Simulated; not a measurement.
A crystal relaxed with r2SCAN in a PAW code has space group I4_1/amd:1 (No. 141) and a = 4.355 Å, c = 9.982 Å.

```tsv
atom	site	x	y	z
Xx	4b	0.5000	0.0000	0.2500
Lu	4a	0.0000	0.0000	0.0000
O	8e	0.5000	0.5000	0.2749
```

r2SCAN gives a direct gap of 4.62 eV at Γ. With HSE06 the gap is 5.89 eV and direct, at Γ. The PBE gap is direct at Γ: 4.01 eV. Meshes: r2SCAN 8×8×8, HSE06 6×6×6, PBE 8×8×8.

**Question.** Which element is Xx?
A. Rb
B. K
C. Li
D. Au

**Answer.** C. Xx is Li: LiLuO₂ (I4_1/amd) from a database of computed structures. Li has 4 O at 2.19 Å; Lu has 6 O at 2.19–2.25 Å; O has 2 Li at 2.19 Å and 3 Lu at 2.19–2.25 Å.

(Simulation; spin polarisation is off.)

Spin-orbit coupling is left out.

Timing: 6 timed runs behind this (inputs of 8 atoms) needed 8.2 s to 3.7 min of wall time each (median 43 s), on 4 threads of Arm Neoverse V2. The hosts were shared, and the program was a development build.
